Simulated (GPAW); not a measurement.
Input of a GPAW 26.7.0 run:

Contents of run.py:

```python
import numpy as np
from ase.dft.bandgap import bandgap
from ase.io import write
from ase.spacegroup import crystal
from ase.units import GPa
from gpaw import GPAW, PW
from gpaw.spinorbit import soc_eigenstates

# Ta 4a
# C 4b
atoms = crystal(['Ta', 'C'],
                basis=[[0.0, 0.0, 0.0],
                       [0.5, 0.0, 0.0]],
                spacegroup=225, setting=1,  # Fm-3m
                cellpar=[4.446, 4.446, 4.446, 90.0, 90.0, 90.0],
                primitive_cell=True)

calc = GPAW(mode=PW(800),
            xc='MGGA_X_R2SCAN+MGGA_C_R2SCAN',
            kpts={'size': (8, 8, 8), 'gamma': True},
            occupations={'name': 'fermi-dirac', 'width': 0.05},
            nbands=19,
            convergence={'density': 1e-05, 'energy': 1e-05},
            maxiter=150,
            txt='gpaw.txt')
atoms.calc = calc
energy = atoms.get_potential_energy()
forces = atoms.get_forces()
stress = atoms.get_stress()
calc.write('gs.gpw')
write('result.traj', atoms)
print(f'Energy: {energy:.6f} eV')
print('Forces (eV/A):')
print(forces.round(4))
print('Stress (GPa):', (stress / GPa).round(3))
print('Fermi level:', round(calc.get_fermi_level(), 4), 'eV')
print(f'Gap: {bandgap(calc)[0]:.4f} eV, direct: {bandgap(calc, direct=True)[0]:.4f} eV')

path = atoms.cell.bandpath('GXWKGLUWLK,UX', npoints=100, eps=1e-4)
bs_calc = calc.fixed_density(kpts=path, symmetry='off', nbands=28,
                             convergence={'bands': 'CBM+6.0', 'eigenstates': 1e-6}, txt='bands.txt')
bs = bs_calc.band_structure()
bs.write('bs.json')
print(f'Gap on the path: {bandgap(bs_calc)[0]:.4f} eV')

soc = soc_eigenstates(bs_calc, theta=0, phi=0, ignore_xc_potential=True)
np.savetxt('soc_bands.dat', soc.eigenvalues(), fmt='%.4f')
mesh = soc_eigenstates('gs.gpw', theta=0, phi=0, ignore_xc_potential=True)
np.savetxt('soc_mesh.dat', mesh.eigenvalues(), fmt='%.4f')
print('Fermi level with spin-orbit coupling:', round(mesh.fermi_level, 4), 'eV')
```

Potentials or basis: GPAW PAW data sets (gpaw-data 1.2.1), pw.

The run is started by

```bash
$ OMP_NUM_THREADS=1 python run.py
```

**Question.** What does it give for the band gap along the path?

**Answer.** None (metal or under the smearing width).

**Question.** What does it give for the pressure?

**Answer.** 4.2 GPa.

Levels at the corners of the path, in eV from the Fermi level:
| point | band 14 | band 15 | band 16 | band 17 | band 18 | band 19 | band 20 | band 21 | band 22 | band 23 |
| --- | --- | --- | --- | --- | --- | --- | --- | --- | --- | --- |
| Γ | -1.73 | -1.33 | -1.33 | -1.03 | -1.03 | -0.74 | -0.74 | -0.74 | -0.74 | 0.43 |
| X | -4.88 | -2.34 | -2.34 | -1.86 | -1.86 | 2.34 | 2.34 | 3.76 | 3.76 | 4.28 |
| W | -5.81 | -5.10 | -5.10 | 1.47 | 1.47 | 1.49 | 1.49 | 3.99 | 3.99 | 5.04 |
| K | -5.36 | -4.30 | -4.30 | -0.81 | -0.81 | 3.01 | 3.01 | 3.96 | 3.96 | 6.27 |
| Γ | -1.73 | -1.33 | -1.33 | -1.03 | -1.03 | -0.74 | -0.74 | -0.74 | -0.74 | 0.43 |
| L | -6.15 | -6.02 | -6.02 | 2.57 | 2.57 | 2.60 | 2.60 | 3.81 | 3.81 | 5.51 |
| U | -5.36 | -4.30 | -4.30 | -0.81 | -0.81 | 3.01 | 3.01 | 3.96 | 3.96 | 6.27 |
| W | -5.81 | -5.10 | -5.10 | 1.47 | 1.47 | 1.49 | 1.49 | 3.99 | 3.99 | 5.04 |
| L | -6.15 | -6.02 | -6.02 | 2.57 | 2.57 | 2.60 | 2.60 | 3.81 | 3.81 | 5.51 |
| K | -5.36 | -4.30 | -4.30 | -0.81 | -0.81 | 3.01 | 3.01 | 3.96 | 3.96 | 6.27 |
| U | -5.36 | -4.30 | -4.30 | -0.81 | -0.81 | 3.01 | 3.01 | 3.96 | 3.96 | 6.27 |
| X | -4.88 | -2.34 | -2.34 | -1.86 | -1.86 | 2.34 | 2.34 | 3.76 | 3.76 | 4.28 |

Caveat: spin-orbit coupling was added after a scalar SCF, so levels and gaps hold it while energy, forces, pressure and moments don't; this program's spin-orbit splittings come out too wide for heavy elements; the PAW data sets were made with another functional, which shifts forces and pressure a little.

Time and hardware: a run of the r2SCAN band structure behind this (2 atoms in its input) took 66 s on one thread of Intel Xeon 6975P-C (Granite Rapids). The host was shared with other jobs, which can slow a run.
